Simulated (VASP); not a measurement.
# Compounds in the zincblende structure: density of states

PBE, VASP 6.6.1. Cutoff, mesh and other numerical settings are chosen for each system.

| System | Gap on the mesh (eV) |
|---|---|
| BN | 4.462 |
| AlN | 3.342 |
| GaN | 1.724 |
| SiC | 1.376 |
| GaP | 1.599 |
| BeS | 3.125 |
| MgS | 3.446 |
| BAs | 1.174 |
| CdSe | 0.548 |

## Input for GaP

INCAR.step1:
```
GGA = PE
ISMEAR = 0
SIGMA = 0.03
LWAVE = F
LCHARG = T
NBANDS = 25
PREC = Accurate
LASPH = T
LREAL = F
ALGO = Normal
EDIFF = 1E-6
NELM = 120
GGA_COMPAT = F
ENCUT = 460
EFERMI = MIDGAP
```

INCAR.step2:
```
GGA = PE
ISMEAR = -5
LWAVE = F
LCHARG = F
NBANDS = 25
PREC = Accurate
LASPH = T
LREAL = F
ALGO = Normal
EDIFF = 1E-6
NELM = 120
GGA_COMPAT = F
ENCUT = 460
EFERMI = MIDGAP
NEDOS = 4001
LORBIT = 11
EMIN = -8.5507
EMAX = 13.4493
ICHARG = 11
```

KPOINTS.step1:
```
k-points
0
Gamma
  7 7 7
```

KPOINTS.step2:
```
Automatic mesh
0
Gamma
  20 20 20
  0 0 0
```

POSCAR:
```
GaP
1.0
    0.0000000000      2.7252500000      2.7252500000
    2.7252500000      0.0000000000      2.7252500000
    2.7252500000      2.7252500000      0.0000000000
Ga P
1 1
Direct
    0.0000000000      0.0000000000      0.0000000000
    0.7500000000      0.7500000000      0.7500000000
```

Commands (each step's output is kept before the next begins):
```
cat potpaw_PBE.64/Ga_d/POTCAR potpaw_PBE.64/P/POTCAR > POTCAR
cp INCAR.step1 INCAR
cp KPOINTS.step1 KPOINTS
mpirun -np 1 vasp_std > vasp.out
cp INCAR.step2 INCAR
cp KPOINTS.step2 KPOINTS
mpirun -np 1 vasp_std > vasp.out
```

Run times: 9 timed runs behind this (inputs of 2 atoms) took 47 s to 4.6 min of wall time each (median 68 s), on one MPI rank of various AMD EPYC and Intel Xeon processors. The hosts were shared with other jobs.
